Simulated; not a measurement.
## TiNi under pressure

Level of theory: DFT r2SCAN, scalar-relativistic, plane waves, PAW. Settings: 500 eV cutoff, 14×14×14 k-mesh, Gaussian smearing of 0.10 eV, collinear spin.

Starting point, cell and atoms relaxed:

```yaml
crystal:
  lattice:
    - [2.98879, 0.00000, 0.00000]
    - [0.00000, 2.98879, 0.00000]
    - [0.00000, 0.00000, 2.98879]
  atoms:
    - { symbol: Ti, position: [0.50000, 0.50000, 0.50000] }
    - { symbol: Ni, position: [0.00000, 0.00000, 0.00000] }
```

Cell and atoms are relaxed at each pressure within the symmetry of the start, at zero temperature, so transitions that lower the symmetry aren't seen. The k-mesh given is that at zero pressure and may differ at others. a, b and c are the lengths of the cell vectors above.

With moments and this functional the run may sit in a state above the lowest one. Starting moments were lost in some runs.

```
P (GPa) V (Å³/atom) V/V0  a (Å) b (Å) c (Å)
     -1        13.42  1.006  2.994  2.994  2.994
      0        13.35  1.000  2.989  2.989  2.989
      1        13.27  0.994  2.983  2.983  2.983
      4        13.05  0.978  2.967  2.967  2.967
     12        12.56  0.941  2.929  2.929  2.929
     25        11.91  0.892  2.877  2.877  2.877
     50        11.00  0.824  2.802  2.802  2.802
     90        10.00  0.749  2.715  2.715  2.715
```

**Question.** What bulk modulus and pressure derivative fit these points?

**Answer.** A third-order Birch–Murnaghan fit gives B0 = 175 GPa and B0' = 4.0.

Time and hardware: 8 of the runs behind this (inputs of 2 atoms) took 18 s to 2 min of wall time each (median 25 s), on one thread of Arm Neoverse V2. Among them: r2SCAN cell relaxation, 2 min. Launch command: `dft run input.yaml --threads 1 --pin off --max-ram 2560MiB --backend cpu --events-out ev --progress --plain --runs-dir out`. The hosts were shared with other jobs. The program was a development build.
